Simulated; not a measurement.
ScF3:

```
CELL_PARAMETERS angstrom
4.01245 0.00000 0.00000
0.00000 4.01245 0.00000
0.00000 0.00000 4.01245
ATOMIC_POSITIONS crystal
Sc 0.00000 0.00000 0.00000
F 0.00000 0.00000 0.50000
F 0.00000 0.50000 0.00000
F 0.50000 0.00000 0.00000
```

Base run:

* Program: an electronic-structure code
* Functional: PBE
* Potentials or basis: built-in PAW
* Cutoff: 420 eV (not typed: the program's choice for these potentials)
* k mesh: 7 × 7 × 7
* Occupations: fermi-dirac, width 0.05 eV
* Spin: no spin polarisation

Its results: band gap on the k mesh 6.37 eV, indirect (least direct gap 6.87 eV); pressure 3.7 GPa.

Q: The run is repeated on the same cell with these changes: functional from PBE to BLYP. What comes out?

A: Band gap on the k mesh 6.38 eV, indirect (least direct gap 6.87 eV); pressure 5.4 GPa.

BLYP binds less tightly than PBE, so the same cell stands under more pressure.

Caveats: odd divisions of the mesh miss points on the zone boundary, where band edges often lie, so the gap on the mesh can be too wide (some runs); the PAW data sets come from PBE, with cores solved anew for the run's functional, which leaves a small shift of forces and pressure (some runs).

Wall times with 4 atoms in the input: PBE single point, 1.5 s on one thread of Intel Xeon at 2.3 GHz; BLYP band structure, 2.5 s on 2 threads of Intel Xeon at 2.7 GHz. Each time covers all that its run computed. The hosts were shared with other jobs. The program was a development build.
